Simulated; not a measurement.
LuSb:

```
CELL_PARAMETERS angstrom
0.00000 3.03933 3.03933
3.03933 0.00000 3.03933
3.03933 3.03933 0.00000
ATOMIC_POSITIONS crystal
Lu 0.00000 0.00000 0.00000
Sb 0.50000 0.50000 0.50000
```

The cell is a database's computed one.

Base run:

```yaml
Program: an electronic-structure code
Functional: PBEsol
Potentials_or_basis: all-electron LAPW, scalar-relativistic
Cutoff: 221 eV
Density_cutoff: 882 eV
Basis_error_allowed: 0.001 eV/atom
k_mesh: 8 × 8 × 8
Occupations: fermi-dirac, width 0.05 eV
Spin: no spin polarisation
```

Its results: pressure -2.5 GPa.

Question: The run is repeated on the same cell with these changes: functional from PBEsol to BLYP. What comes out?

Answer: Pressure 3.7 GPa.

BLYP binds less tightly than PBEsol, so the same cell stands under more pressure.

Not every run made on this cell is shown here.

Of two timed runs behind this (inputs of 2 atoms), the shorter needed 14 s of wall time and the longer 21 s, on one thread of Arm Neoverse V1 or Intel Xeon 6975P-C (Granite Rapids). The hosts were shared, and the program was a development build.
